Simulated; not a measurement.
Runs of the program on GeSe. Symmetry: Fm-3m, No. 225, cubic system. Conventional cell: a = 5.617 Å, b = 5.617 Å, c = 5.617 Å, α = 90.00°, β = 90.00°, γ = 90.00°. Se (site symmetry m-3m) is surrounded by 6 Ge at 2.81 Å. Ge (site symmetry m-3m) has 6 Se at 2.81 Å as nearest neighbours. Measurements of this composition are mostly on another form, of space group No. 62.

```tsv
task	level	spin	cell	k mesh	cutoff (eV)	points for each segment of the path	gap on the mesh (eV)	pressure (GPa)	relaxed volume (Å³/atom)
relaxation of cell and atoms	LDA	off	relaxed	8 × 8 × 8	420	-	(b)	0.0	20.99
relaxation of cell and atoms	BLYP	off	relaxed	8 × 8 × 8	420	-	0.35	0.0	24.73
band structure	revPBE	off	as given	8 × 8 × 8	420	14	0.12	(c)	-
relaxation of cell and atoms	RPBE	off	relaxed	8 × 8 × 8	420	-	0.06	0.0	23.41
band structure	PBEsol	SOC, no magnetisation	as given	6 × 6 × 6	420	14	(a)	-2.0	-
band structure	BLYP	off	as given	8 × 8 × 8	420	14	0.05	6.6	-
band structure	PBEsol	off	as given	8 × 8 × 8	420	14	0.20	-1.9	-
relaxation of cell and atoms	revPBE	off	relaxed	8 × 8 × 8	420	-	0.03	0.0	23.21
band structure	LDA	SOC, no magnetisation	as given	6 × 6 × 6	420	14	0.18	-3.6	-
relaxation of cell and atoms	PBEsol	off	relaxed	8 × 8 × 8	420	-	0.30	0.0	21.50
band structure	RPBE	off	as given	8 × 8 × 8	420	14	0.12	3.2	-
band structure	r2SCAN	off	as given	8 × 8 × 8	500	14	0.01	0.1	-
```

Alike in all rows: potentials or basis built-in PAW; smearing fermi-dirac 0.05 eV.

Problem. Estimate the missing entries.

Solution. (a) 0.22; (b) 0.34; (c) 2.7.

Caveats: the PAW data sets come from PBE, with cores solved anew for the run's functional, which leaves a small shift of forces and pressure; the plane-wave basis is chosen anew once the cell has moved, so the energies of steps on either side of that aren't comparable (some runs); the k mesh misses the band edges, so the gap on the mesh is wider than the one along the path (some runs).

A k mesh can miss the band edges, and rows without SOC leave out spin-orbit coupling on Ge, Se.

Runs at the PBE level aren't shown here.

Timing: 12 timed runs behind this (inputs of 2 atoms) took 1.2 to 9.1 s of wall time each (median 2.5 s), on 2 threads of Intel Xeon 6975P-C (Granite Rapids). Among them: PBEsol band structure, 1.2 s; RPBE band structure, 1.2 s; PBEsol cell relaxation, 2.4 s; BLYP cell relaxation, 2.6 s; LDA cell relaxation, 3.2 s; PBEsol band structure with spin-orbit coupling, 9.1 s. Launch command: `dft run input.yaml --threads 2 --pin off --max-ram 5632MiB --backend cpu --events-out ev --progress --plain --runs-dir out`. Each time covers all that its run computed. The hosts were shared, and the program was a development build.
